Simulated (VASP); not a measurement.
Set up this calculation in VASP 6.6.1, as the native input.

```yaml
Task: single point
Functional: LDA
Potentials_or_basis: VASP PAW LDA potentials, release 64 (Cs_sv, Br)
Cutoff: 520 eV
k_mesh: 6 × 6 × 6
Occupations: gaussian, width 0.05 eV
Spin: no spin polarisation
Dipole_correction: no
Further_INCAR_settings: ALGO = Normal; EDIFF = 1e-06; NBANDS = 15
```

The structure of CsBr lies in POSCAR:

```
CsBr
1.0
    4.2860000000      0.0000000000      0.0000000000
    0.0000000000      4.2860000000      0.0000000000
    0.0000000000      0.0000000000      4.2860000000
Cs Br
1 1
Direct
    0.0000000000      0.0291647224      0.0000000000
    0.5000000000      0.5000000000      0.5000000000
```

The cell isn't the ideal one: all Cs atoms moved +0.125 Å, as atom 1 along Cartesian [0 1 0].

The input as run:

INCAR

```
ALGO = Normal
EDIFF = 1E-6
ENCUT = 520
ISIF = 2
ISMEAR = 0
LASPH = T
LCHARG = F
LREAL = F
LWAVE = F
NBANDS = 15
NELM = 100
PREC = Accurate
SIGMA = 0.05
```

KPOINTS

```
k-points
0
Gamma
  6 6 6
```

Potentials or basis: VASP PAW LDA potentials, release 64 (Cs_sv, Br).

Run with:

```sh
$ cat potpaw_LDA.64/Cs_sv/POTCAR potpaw_LDA.64/Br/POTCAR > POTCAR
$ mpirun -np 1 vasp_std > vasp.out
```

It gave:

| Quantity | Value |
| --- | --- |
| Pressure | -1.5 GPa |
| Largest force | 0.081 eV/Å |
| Band gap on the k mesh | 4.14 eV, direct |

Caveat: spin-orbit coupling is left out, which moves the levels of the heavy elements.

It took 22 s on 1 thread of Intel(R) Xeon(R) Platinum 8375C CPU @ 2.90GHz (Ice Lake), on a shared host, peak memory 0.18 GiB.
